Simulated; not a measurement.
# CsHgF3: clamped-ion strain scan

Level of theory: DFT LDA, scalar-relativistic, plane waves, PAW. Cutoff 420 eV, Γ-centred 8×8×8 k-points, Gaussian smearing of 0.05 eV. Spin–orbit coupling is left out, which matters for the heavy elements here. No spin polarisation. Energies are free energies at this smearing, counted from the undisturbed cell; pressure is positive in compression.

Zero of the scan (as given, not relaxed at this level; it stands at -3.3 GPa, and it needn't be the usual structure):

```
Cs Hg F
1.0
     4.57000    0.00000    0.00000
     0.00000    4.57000    0.00000
     0.00000    0.00000    4.57000
Cs Hg F
1 1 3
Direct
  0.00000 0.00000 0.00000
  0.50000 0.50000 0.50000
  0.00000 0.50000 0.50000
  0.50000 0.00000 0.50000
  0.50000 0.50000 0.00000
```

The cell is strained by ε times the Voigt pattern (0, 0, 0, 1, 0, 0) (xx, yy, zz, yz, xz, xy; engineering shear) with fractional coordinates fixed.

```csv
ε,ΔE (meV/atom),"stress summed along the pattern (GPa, tension positive)",pressure (GPa),gap on the mesh (eV)
-0.1000,7.0,-1.38,-3.2,0.44
-0.0500,1.7,-0.66,?,0.44
0.0000,0.0,0.00,-3.3,0.44
0.0250,0.4,0.33,-3.3,0.44
0.0750,3.9,1.01,-3.3,0.44
```

Q: Give the withheld values.

A: pressure (GPa) at ε = -0.0500: -3.3.

Symmetry holds off the tilts and polar distortions that many cubic perovskites undergo.

Time and hardware: 4 of the runs behind this (LDA single point; inputs of 5 atoms) took 4.1 to 14 s of wall time each, on one thread (processor not recorded). Launch command: `dft run input.yaml --threads 1 --pin off --max-ram 1228MiB --backend cpu --events-out ev --progress --plain --runs-dir out`. The program was a development build.
